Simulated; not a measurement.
# EuZnGe (P6_3/mmc): the equilibrium volume

Aim: the volume at which the pressure of EuZnGe (P6_3/mmc) vanishes.

Program: an electronic-structure code. Level of theory: DFT PBEsol, scalar-relativistic, plane waves, PAW. These are calculated values, not measurements.

### Step 1. Starting point

The structure is hexagonal, space group P6_3/mmc (No. 194). Conventional cell: a = 4.295 Å, b = 4.295 Å, c = 17.184 Å, α = 90.00°, β = 90.00°, γ = 120.00°. Around Eu (site symmetry -3m) lie 6 Ge at 3.27 Å and 6 Zn at 3.28 Å. Around Eu (site symmetry -6m2) lie 6 Zn at 3.28 Å and 6 Ge at 3.29 Å. Ge (site symmetry 3m) has 3 Zn at 2.48 Å in its first shell of neighbours. Zn (site symmetry 3m) has 3 Ge at 2.48 Å in its first shell of neighbours.

As a file:

```cif
data_structure
_symmetry_space_group_name_H-M 'P 1'
_symmetry_Int_Tables_number 1
_cell_length_a 4.2953
_cell_length_b 4.2953
_cell_length_c 17.1843
_cell_angle_alpha 90.000
_cell_angle_beta 90.000
_cell_angle_gamma 120.000
_cell_volume 274.57
loop_
_atom_site_label
_atom_site_type_symbol
_atom_site_fract_x
_atom_site_fract_y
_atom_site_fract_z
_atom_site_occupancy
Eu1 Eu 0.00000 0.00000 0.00000 1
Eu2 Eu 0.00000 0.00000 0.50000 1
Eu3 Eu 0.00000 0.00000 0.75000 1
Eu4 Eu 0.00000 0.00000 0.25000 1
Ge1 Ge 0.33333 0.66667 0.87599 1
Ge2 Ge 0.66667 0.33333 0.12401 1
Ge3 Ge 0.66667 0.33333 0.37599 1
Ge4 Ge 0.33333 0.66667 0.62401 1
Zn1 Zn 0.66667 0.33333 0.87469 1
Zn2 Zn 0.33333 0.66667 0.12532 1
Zn3 Zn 0.33333 0.66667 0.37468 1
Zn4 Zn 0.66667 0.33333 0.62531 1
```

The moments start at Eu 7.00 μB.

### Step 2. The first run (PBEsol, 6×6×1 mesh)

The input, input.yaml:

```yaml
crystal:
  lattice:
    - [4.29534101, 0.0, 0.0]
    - [-2.1476705, 3.71987443, 0.0]
    - [0.0, 0.0, 17.18429866]
  atoms:
    - { symbol: Eu, position: [0.0, 0.0, 0.0], spin: 7.0 }
    - { symbol: Eu, position: [0.0, 0.0, 0.5], spin: 7.0 }
    - { symbol: Eu, position: [0.0, 0.0, 0.75], spin: 7.0 }
    - { symbol: Eu, position: [0.0, 0.0, 0.25], spin: 7.0 }
    - { symbol: Ge, position: [0.3333333333, 0.6666666667, 0.87599] }
    - { symbol: Ge, position: [0.6666666667, 0.3333333333, 0.12401] }
    - { symbol: Ge, position: [0.6666666667, 0.3333333333, 0.37599] }
    - { symbol: Ge, position: [0.3333333333, 0.6666666667, 0.62401] }
    - { symbol: Zn, position: [0.6666666667, 0.3333333333, 0.874685] }
    - { symbol: Zn, position: [0.3333333333, 0.6666666667, 0.125315] }
    - { symbol: Zn, position: [0.3333333333, 0.6666666667, 0.374685] }
    - { symbol: Zn, position: [0.6666666667, 0.3333333333, 0.625315] }
basis:
  ecutwfc: 420
kpoints:
  mp_grid: { grid: [6, 6, 1] }
hamiltonian:
  xc: pbesol
scf:
  occupations: { method: gaussian, width: 0.1 }
  lower_state_search: "off"
output:
  forces: true
  stress: true
  eigenvalues: true
  populations: true
  hubbard: { sites: [{ species: Eu, l: f }] }
magnetization:
  spin_polarized: true
```

Command:

```sh
dft run input.yaml --threads 8 --pin off --max-ram 14336MiB --backend cpu --events-out ev --progress --plain --runs-dir out
```

Standard output:

```text
Warning: RAYON_NUM_THREADS=8 ignored (pool sized by the plan → 8); use --threads N
Eu: projections on atomic orbitals take those of the free atom [Kr 4d10] 4f7 5s2 5p6 5d0 6s2, of charge +0.00 (hamiltonian.pseudopotentials.projection_atoms); the dataset's partial waves leave at most 1.0e-3 of an orbital's norm unspanned inside its sphere
Engine: dft, aarch64-unknown-linux-gnu
Pseudopotentials: kind: paw
Pseudopotential: Eu, paw, valence charge 17, recommended cutoff 420 eV (normal), Eu.paw
Pseudopotential: Ge, paw, valence charge 14, recommended cutoff 420 eV (normal), Ge.paw
Pseudopotential: Zn, paw, valence charge 12, recommended cutoff 420 eV (normal), Zn.paw
Functional definition: PBEsol
  exchange = pbesol_x
  correlation = pbesol_c
Crystal: 12 atoms, lattice volume = 274.573 Å³
Basis set: ecut = 420 eV, 5331 PW (Γ), exchange–correlation on 60×60×240 points (8 copies of the dense FFT grid, shifted against one another)
Bands: 120, of which v1, the nominal top of the filled ones, is band 86 counted from 1 (85 counted from 0)
Symmetry: 24 space group operations
Space group: P63/mmc (ITA 194), of the structure as read, at distance tolerance 6.5e-5 Å
Magnetic group: BNS 194.263 (UNI 1493), of the structure as read, at distance tolerance 6.5e-5 Å
k-points: 7 of 36
Non-local potential: Eu, projectors of the file, l = 0: 3, l = 1: 2, l = 2: 2, l = 3: 3
Non-local potential: Ge, projectors of the file, l = 0: 2, l = 1: 2, l = 2: 3, l = 3: 1
Non-local potential: Zn, projectors of the file, l = 0: 2, l = 1: 2, l = 2: 3, l = 3: 1
PAW form: soft (Blöchl's): semilocal exchange-correlation on the pseudo side does not see the compensation charge
PAW frozen core: Eu, regenerated for the run's functional, and the local potential with it (the file was generated under x = pbe(κ = 0.804, μ = 0.2195149727645171), c = pbe(β = 0.06672455060314922))
PAW frozen core: Ge, regenerated for the run's functional, and the local potential with it (the file was generated under x = pbe(κ = 0.804, μ = 0.2195149727645171), c = pbe(β = 0.06672455060314922))
PAW frozen core: Zn, regenerated for the run's functional, and the local potential with it (the file was generated under x = pbe(κ = 0.804, μ = 0.2195149727645171), c = pbe(β = 0.06672455060314922))
PAW one-centre angular grid: Eu, 590 points (default); XC on 64 Gauss nodes
PAW one-centre angular grid: Ge, 590 points (default); XC on 64 Gauss nodes
PAW one-centre angular grid: Zn, 590 points (default); XC on 64 Gauss nodes
Initial density: superposition of atomic densities (chi_scale 0.1, normalization cell)
Starting moments: Σ|m| = 28 μB on 4 of 12 sites
Initial wavefunctions: pseudopotential atomic-orbital guess
Functional: x = pbesol(κ = 0.804, μ = 0.12345679012345678), c = pbesol(β = 0.046)
SCF iter   1: F=—  HF=-64796.183782 eV  |F-HF|=—  |Δ(HF+E_count)|=         —  Δρ=2.46e-1 (↑2.46e-1 ↓1.86e-1)  dr2=1.77e1  dr2_m=1.15e2  M=29.243 μB ∫|m|=29.755 μB  β_m=1.00  ethr=3.10e-3  ⟨swp⟩=5.9  Hψ=6522  notcnv=0  defer=14
preconditioner: auto → Kerker (q_TF=auto, 2.524 Å⁻¹)  [metal: Δε(μ)=0.011 eV  Ē_g=13.359 eV  σ=0.100 eV  W_gap=0.06  n_scr=78 (ndim 8)  ℏωp=28.7 eV  f_vac=0.000  D(μ)=10.13/eV (n_scr^D=80)]
spin=Collinear: Kerker preconditioning applied to the charge; magnetization (m = ρ↑ − ρ↓) channel mixes plain (no charge-response kernel on spin).
SCF iter   2: F=—  HF=-64768.146821 eV  |F-HF|=—  |Δ(HF+E_count)|=    2.80e1  Δρ=2.33e-2 (↑2.33e-2 ↓2.19e-2)  dr2=2.20e0  dr2_m=9.36e-1  M=28.129 μB ∫|m|=28.820 μB  β_m=1.00  ethr=3.10e-3  ⟨swp⟩=3.5  Hψ=4323  notcnv=0  defer=196
SCF iter   3: F=—  HF=-64783.447993 eV  |F-HF|=—  |Δ(HF+E_count)|=    1.53e1  Δρ=1.78e-2 (↑1.78e-2 ↓9.32e-3)  dr2=2.21e0  dr2_m=1.00e-1  M=28.197 μB ∫|m|=28.911 μB  β_m=1.00  ethr=1.28e-3  ⟨swp⟩=2.2  Hψ=2886  notcnv=0  defer=196
SCF iter   4: F=—  HF=-64792.296555 eV  |F-HF|=—  |Δ(HF+E_count)|=    8.85e0  Δρ=7.39e-2 (↑7.39e-2 ↓4.66e-3)  dr2=1.40e1  dr2_m=3.62e0  M=26.453 μB ∫|m|=26.902 μB  β_m=0.30  ethr=1.28e-3  ⟨swp⟩=3.9  Hψ=4518  notcnv=0  defer=201
SCF iter   5: F=—  HF=-64797.506619 eV  |F-HF|=—  |Δ(HF+E_count)|=    5.21e0  Δρ=6.04e-2 (↑6.04e-2 ↓6.27e-3)  dr2=1.23e1  dr2_m=2.30e0  M=27.254 μB ∫|m|=27.694 μB  β_m=0.30  ethr=1.28e-3  ⟨swp⟩=4.1  Hψ=3989  notcnv=0  defer=199
SCF iter   6: F=—  HF=-64799.974331 eV  |F-HF|=—  |Δ(HF+E_count)|=    2.47e0  Δρ=9.82e-3 (↑9.82e-3 ↓8.69e-3)  dr2=2.46e-1  dr2_m=1.65e-1  M=28.009 μB ∫|m|=28.611 μB  β_m=1.00  ethr=1.28e-3  ⟨swp⟩=3.4  Hψ=3667  notcnv=0  defer=196
SCF iter   7: F=—  HF=-64801.017202 eV  |F-HF|=—  |Δ(HF+E_count)|=    1.04e0  Δρ=9.33e-3 (↑9.33e-3 ↓2.49e-3)  dr2=2.46e-1  dr2_m=5.49e-2  M=28.139 μB ∫|m|=28.784 μB  β_m=1.00  ethr=1.43e-4  ⟨swp⟩=2.8  Hψ=2729  notcnv=0  defer=196
SCF iter   8: F=—  HF=-64801.829057 eV  |F-HF|=—  |Δ(HF+E_count)|=   8.12e-1  Δρ=6.55e-3 (↑6.55e-3 ↓1.74e-3)  dr2=1.49e-1  dr2_m=1.95e-2  M=28.103 μB ∫|m|=28.745 μB  β_m=0.30  ethr=1.43e-4  ⟨swp⟩=2.4  Hψ=2402  notcnv=0  defer=199
Mixer restart at iter 8: flushing history
spin-set hold released at iteration 8 (site moments contracting): the magnetisation degrees of freedom join the quasi-Newton model from the next iteration; the mixer history was flushed
SCF iter   9: F=—  HF=-64802.143713 eV  |F-HF|=—  |Δ(HF+E_count)|=   3.15e-1  Δρ=1.03e-2 (↑1.03e-2 ↓1.52e-3)  dr2=2.43e-1  dr2_m=8.27e-2  M=27.908 μB ∫|m|=28.497 μB  β_m=0.35  ethr=8.67e-5  ⟨swp⟩=3.2  Hψ=2822  notcnv=0  defer=194
[... 1 line left out ...]
SCF iter  11: F=—  HF=-64802.359125 eV  |F-HF|=—  |Δ(HF+E_count)|=   4.81e-3  Δρ=6.83e-3 (↑6.83e-3 ↓1.22e-3)  dr2=1.65e-1  dr2_m=2.55e-2  M=28.087 μB ∫|m|=28.726 μB  β_m=0.21  ethr=8.67e-5  ⟨swp⟩=3.4  Hψ=3226  notcnv=0  defer=195
SCF iter  12: F=—  HF=-64802.440966 eV  |F-HF|=—  |Δ(HF+E_count)|=   8.18e-2  Δρ=3.86e-3 (↑3.86e-3 ↓8.15e-4)  dr2=5.88e-2  dr2_m=9.52e-3  M=28.056 μB ∫|m|=28.691 μB  β_m=0.39  ethr=8.67e-5  ⟨swp⟩=3.0  Hψ=2960  notcnv=0  defer=197
SCF iter  13: F=—  HF=-64802.439386 eV  |F-HF|=—  |Δ(HF+E_count)|=   1.58e-3  Δρ=1.40e-3 (↑1.40e-3 ↓5.26e-4)  dr2=2.52e-3  dr2_m=2.20e-3  M=28.025 μB ∫|m|=28.656 μB  β_m=0.70  ethr=3.42e-5  ⟨swp⟩=2.4  Hψ=1913  notcnv=0  defer=195
SCF iter  14: F=—  HF=-64802.439847 eV  |F-HF|=—  |Δ(HF+E_count)|=   4.61e-4  Δρ=7.83e-4 (↑7.83e-4 ↓9.77e-5)  dr2=1.30e-3  dr2_m=4.54e-4  M=28.033 μB ∫|m|=28.672 μB  β_m=0.81  ethr=1.46e-6  ⟨swp⟩=2.1  Hψ=1949  notcnv=0  defer=195
SCF iter  15: F=—  HF=-64802.439781 eV  |F-HF|=—  |Δ(HF+E_count)|=   6.53e-5  Δρ=1.71e-4 (↑1.71e-4 ↓2.72e-5)  dr2=1.03e-4  dr2_m=1.74e-5  M=28.043 μB ∫|m|=28.686 μB  β_m=0.70  ethr=7.56e-7  ⟨swp⟩=1.3  Hψ=1520  notcnv=0  defer=195
SCF iter  16: F=—  HF=-64802.439771 eV  |F-HF|=—  |Δ(HF+E_count)|=   1.04e-5  Δρ=3.41e-5 (↑3.41e-5 ↓1.99e-5)  dr2=6.82e-6  dr2_m=9.89e-7  M=28.046 μB ∫|m|=28.690 μB  β_m=0.75  ethr=5.96e-8  ⟨swp⟩=2.5  Hψ=2544  notcnv=0  defer=195
SCF iter  17: F=—  HF=-64802.439471 eV  |F-HF|=—  |Δ(HF+E_count)|=   3.00e-4  Δρ=4.99e-5 (↑4.99e-5 ↓1.10e-5)  dr2=8.35e-6  dr2_m=1.44e-6  M=28.047 μB ∫|m|=28.692 μB  β_m=0.75  ethr=3.97e-9  ⟨swp⟩=2.1  Hψ=2552  notcnv=0  defer=195
SCF iter  18: F=—  HF=-64802.439471 eV  |F-HF|=—  |Δ(HF+E_count)|=   1.22e-7  Δρ=1.25e-5 (↑1.25e-5 ↓8.25e-6)  dr2=8.67e-7  dr2_m=5.67e-8  M=28.047 μB ∫|m|=28.692 μB  β_m=0.59  ethr=3.97e-9  ⟨swp⟩=2.0  Hψ=2057  notcnv=0  defer=195
SCF iter  19: F=—  HF=-64802.439470 eV  |F-HF|=—  |Δ(HF+E_count)|=   1.78e-7  Δρ=2.26e-5 (↑2.26e-5 ↓2.72e-6)  dr2=1.65e-6  dr2_m=2.99e-7  M=28.047 μB ∫|m|=28.692 μB  β_m=0.54  ethr=5.04e-10  ⟨swp⟩=2.2  Hψ=2429  notcnv=0  defer=195
SCF iter  20: F=-64802.439470 eV  HF=-64802.439470 eV  |F-HF|=3.86e-8  |Δ(HF+E_count)|=   6.01e-8  Δρ=4.57e-6 (↑4.57e-6 ↓1.07e-6)  dr2=5.60e-8  dr2_m=1.30e-8  M=28.047 μB ∫|m|=28.692 μB  ethr=5.81e-11  ⟨swp⟩=11.4  Hψ=8165  notcnv=0
SCF 1 converged in 20 iterations: F = -64802.439470 eV  dr2 = 5.60e-8
SCF converged after 20 iterations
Magnetization: 28.0469 μB (100.0235 up, 71.9765 down)
Absolute magnetization: 28.7045 μB (∫|ρ↑−ρ↓|, with the PAW one-centre terms)
Spin contamination: 0.2392 ħ² per cell (⟨S²⟩ above its minimum at these occupations)
Per-site moments (μB) at R_I (Å): [(6.738590977101861, 1.3487710396100705), (6.738590977101859, 1.3487710396100705), (6.764793797771393, 1.3518943243691182), (6.764793797771394, 1.3518943243691184), (-0.04841876132900803, 1.0230072932919319), (-0.048418761329005584, 1.0230072932919319), (-0.04841876132900573, 1.0230072932919319), (-0.04841876132900795, 1.0230072932919319), (0.015174509500297452, 1.0230072932919319), (0.015174509500295013, 1.0230072932919319), (0.015174509500294897, 1.0230072932919319), (0.015174509500297221, 1.0230072932919319)]
Free energy (F): -64802.439470 eV
Harris-Foulkes:  -64802.439470 eV  (|F-HF|=3.86e-8)
Internal energy: -64802.387095 eV  (E = F + TS)
E sigma→0 (E₀):  -64802.413282 eV
Entropy (-TS):   -0.052376 eV (-4.365 meV/atom)
Fermi energy:    10.587787 eV
--- Per-component energies (eV) ---
  E_band       = -317.128578
  E_kinetic    = 2392.692437
  E_local      = -23441.391395  (includes V_loc(G=0)·N_el)
  E_nonlocal   = 5993.662388
  E_hartree    = 9856.674261
  E_xc         = -1558.536497
  E_vxc        = -1293.844410  (∫ρ·V_xc dr)
  E_paw        = -40195.585312  (= ΣΔE_a)
  E_vpaw       = -3681.616062  (= ΣTr[D̂ρ^β])
  E_aug_tail   = 0.000057  (compensation charges beyond the density's cutoff)
  E_ewald      = -17859.111523
  E_core_change = 9.208489  (= ΣΔE_core)
  E_smearing   = -0.052376  (= −TS)
  E_closure    = -0.000000  (closes the sum)
  Σ components = -64802.439470   (vs F -64802.439470, Δ=0.00e0)
--- Forces (eV/Å), atoms counted from 1 ---
  atom   1  Eu     0.00000000     0.00000000     0.00000000
  atom   2  Eu    -0.00000000     0.00000000     0.00000000
  atom   3  Eu     0.00000000    -0.00000000     0.00000000
  atom   4  Eu    -0.00000000     0.00000000     0.00000000
  atom   5  Ge     0.00000000    -0.00000000     0.13204350
  atom   6  Ge    -0.00000000     0.00000000    -0.13204350
  atom   7  Ge    -0.00000000     0.00000000     0.13204350
  atom   8  Ge     0.00000000    -0.00000000    -0.13204350
  atom   9  Zn    -0.00000000     0.00000000    -0.04797781
  atom  10  Zn     0.00000000    -0.00000000     0.04797781
  atom  11  Zn     0.00000000    -0.00000000    -0.04797781
  atom  12  Zn    -0.00000000     0.00000000     0.04797781
  max |Σ_I F_I| component: 5.59e-17 eV/Å
--- Stress (GPa, compression-positive) ---
       -3.330904      -0.000000       0.000000
       -0.000000      -3.330904       0.000000
        0.000000       0.000000      -2.382442
  P = ⅓ Tr σ = -3.0147 GPa (-30.147 kbar)
--- Band table (eV; the first three rows and the last of 14) ---
  k-point 0 ↑: bands = ["-30.5818", "-30.5818", "-30.5578", "-30.5577", "-13.1887", "-13.1887", "-13.1883", "-13.1883", "-13.1882", "-13.1882", "-13.1879", "-13.1879", "-13.1505", "-13.1505", "-13.1502", "-13.1502", "-13.1497", "-13.1497", "-13.1493", "-13.1493", "-13.1465", "-13.1464", "-13.1454", "-13.1453", "-9.4297", "-9.3641", "-9.3587", "-9.2912", "-9.2467", "-9.2467", "-9.2459", "-9.2459", "-9.2083", "-9.2083", "-9.2074", "-9.2074", "0.7051", "1.0625", "1.0640", "1.4735", "3.2121", "3.2121", "3.2225", "3.2225", "3.2269", "3.2269", "3.2376", "3.2376", "3.3940", "3.3940", "3.4004", "3.4004", "3.4110", "3.4110", "3.4125", "3.4181", "3.4181", "3.4810", "3.5020", "3.6471", "6.4958", "7.7949", "7.8595", "9.7805", "9.9499", "9.9499", "9.9859", "9.9859", "9.9900", "9.9900", "10.0007", "10.0007", "10.0591", "10.0913", "10.1535", "10.1977", "10.2506", "10.2506", "10.2583", "10.2777", "10.2801", "10.2801", "10.2834", "10.2913", "10.2913", "10.2999", "10.2999", "10.3292", "10.3292", "10.3444", "10.3444", "10.3646", "10.3646", "10.6349", "10.6888", "10.6888", "10.7346", "10.7346", "10.9257", "11.5693", "11.5693", "11.6448", "11.7270", "11.9658", "11.9658", "12.0757", "12.1017", "12.5488", "12.5488", "12.7314", "12.7314", "12.7781", "12.7781", "12.7781", "12.9284", "14.0114", "14.0114", "14.1874", "14.1874", "14.3623"]
[... 3 lines left out ...]
--- Löwdin populations: 12 sites ---
  site symbol       q [e]    m [muB]
     0     Eu     17.1291     7.0485
     1     Eu     17.1291     7.0485
     2     Eu     17.1434     7.1353
     3     Eu     17.1434     7.1353
     4     Ge     14.9361    -0.1280
     5     Ge     14.9361    -0.1280
     6     Ge     14.9361    -0.1280
     7     Ge     14.9361    -0.1280
     8     Zn     10.7026     0.0026
     9     Zn     10.7026     0.0026
    10     Zn     10.7026     0.0026
    11     Zn     10.7026     0.0026
  spilling = 0.005234 (of n_electrons = 172.000000)
--- Occupation matrices: 4 shells (Löwdin-built; ε = 2.00e-2, provisional) ---
  Eu0 f_4F: site group D3d (-3m)
  Eu0 f_4F up     Tr n = 6.7468  λ = 0.946 0.949 0.949 0.960 0.980 0.980 0.981  [7× z3 0.14 Eu(0.57)]
  Eu0 f_4F dn     Tr n = 0.0294  λ = 0.002 0.003 0.004 0.004 0.005 0.006 0.006  [7× z3 0.14 Eu(0.57)]
  Eu1 f_4F: site group D3d (-3m)
  Eu1 f_4F up     Tr n = 6.7468  λ = 0.946 0.949 0.949 0.960 0.980 0.980 0.981  [7× z3 0.14 Eu(0.57)]
  Eu1 f_4F dn     Tr n = 0.0294  λ = 0.002 0.003 0.004 0.004 0.005 0.006 0.006  [7× z3 0.14 Eu(0.57)]
  Eu2 f_4F: site group D3h (-6m2)
  Eu2 f_4F up     Tr n = 6.7542  λ = 0.949 0.954 0.966 0.966 0.969 0.969 0.982  [7× z3 0.14 E''(0.29)]
  Eu2 f_4F dn     Tr n = 0.0290  λ = 0.002 0.002 0.004 0.004 0.004 0.006 0.006  [7× z3 0.14 E''(0.29)]
  Eu3 f_4F: site group D3h (-6m2)
  Eu3 f_4F up     Tr n = 6.7542  λ = 0.949 0.954 0.966 0.966 0.969 0.969 0.982  [7× z3 0.14 E''(0.29)]
  Eu3 f_4F dn     Tr n = 0.0290  λ = 0.002 0.002 0.004 0.004 0.004 0.006 0.006  [7× z3 0.14 E''(0.29)]
  Tr n, λ and their labels are of the run-group-symmetrised matrices; stabiliser: 24 of 48 elements of G0×{1,Θ} (closed), max defect 5.4e-15 at τ = 4.2e-3
```

Wall time 10 s (8 threads of Arm Neoverse V1, shared host); peak memory 1.5 GiB.

Result: volume 22.881 Å³/atom, pressure -3.01 GPa, no gap, spin moments in the atoms' spheres Eu 6.74, 6.76 μB.

(Part 1 of 2 ends here.)
